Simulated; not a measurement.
A crystal relaxed with r2SCAN has space group I4/mmm (No. 139) and a = 8.568 Å, c = 9.030 Å.

```
atom  site       x       y       z
  Cs    4d  0.0000  0.5000  0.2500
  Pd    2a  0.0000  0.0000  0.0000
   I    4e  0.0000  0.0000  0.3421
  Xx    8h  0.2032  0.2032  0.0000
```

With r2SCAN the valence top lies at Γ and the conduction bottom at M, 0.85 eV higher; the smallest vertical gap, at X, is 1.01 eV. With HSE06 the valence top lies at Γ and the conduction bottom at M, 1.44 eV higher; the smallest vertical gap, at X, is 1.61 eV. Meshes: r2SCAN 4×4×4, HSE06 4×4×4.

**Question.** Which element is Xx?
A. Br
B. Cl
C. H
D. F

**Answer.** A. Xx is Br: a 9-atom cell of Cs2PdI2Br4 started from a crystallographic database. Cs is surrounded by 8 Br at 3.82 Å and 4 I at 4.36 Å; Pd is surrounded by 4 Br at 2.46 Å and 2 I at 3.09 Å; I is surrounded by 1 I at 2.85 Å and 1 Pd at 3.09 Å and 4 Cs at 4.36 Å; Br is surrounded by 1 Pd at 2.46 Å and 4 Cs at 3.82 Å.

Calculated for a static, non-magnetic cell.

Spin-orbit coupling is left out, which matters wherever the heavy atoms make up the band edges.

Timing: 6 timed runs behind this (inputs of 9 atoms) took 18 s to 2.9 min of wall time each (median 53 s), on 2 threads of AMD EPYC 7R13 (Zen 3), plus one NVIDIA H100 GPU for 2 of the runs. The hosts were shared, and the program was a development build.
